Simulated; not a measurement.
**YSi2Ir2 (I4/mmm): electronic heat capacity and spin susceptibility from the density of states**

Theory: DFT PBE, scalar-relativistic, plane waves, PAW.

Settings: cutoff 420 eV, Γ-centred mesh 12×12×12 on the computed 5-atom cell, Gaussian smearing of 0.10 eV; no spin polarisation.

Relaxed cell: I4/mmm, a = 4.078 Å, b = 4.078 Å, c = 9.987 Å, α = 90.00°, β = 90.00°, γ = 90.00°, 5 atoms in the primitive cell. Whether it is the stable form of this composition wasn't checked.

The density of states at the Fermi level is 2.210 states/eV in the cell of 5 atoms (1 formula unit; both spins, tetrahedra on a 18×18×18 mesh).

Task: What Sommerfeld coefficient and Pauli susceptibility does this give?

Result: Per formula unit N(E_F) = 2.210 states/eV. γ = (π²/3) k_B² N(E_F) N_A = 2.357 mJ/(mol K²) per state/eV, so γ = 5.2 mJ/(mol K²), a mole of formula units. χ_P = μ_B² N(E_F) N_A = 3.23×10⁻⁵ emu/mol per state/eV gives 7.1×10⁻⁵ emu/mol. This is the bare band result: a measured γ of the same phase is as a rule larger by a factor 1 + λ from phonons and spin fluctuations, the spin part of χ is larger by the Stoner factor, and a measured χ also holds orbital and core terms. N(E_F) at one energy is sensitive to the mesh where the density of states has sharp peaks.

Spin-orbit coupling is left out, which matters for the bands of heavy elements.

Time and hardware: a run of the PBE single point behind this (5 atoms in its input) took 2.4 min (wall time) on one thread of Arm Neoverse V1. The command was `dft run input.yaml --threads 1 --pin off --max-ram 2560MiB --backend cpu --events-out ev --progress --plain --runs-dir out`. The host was shared, and the program was a development build.
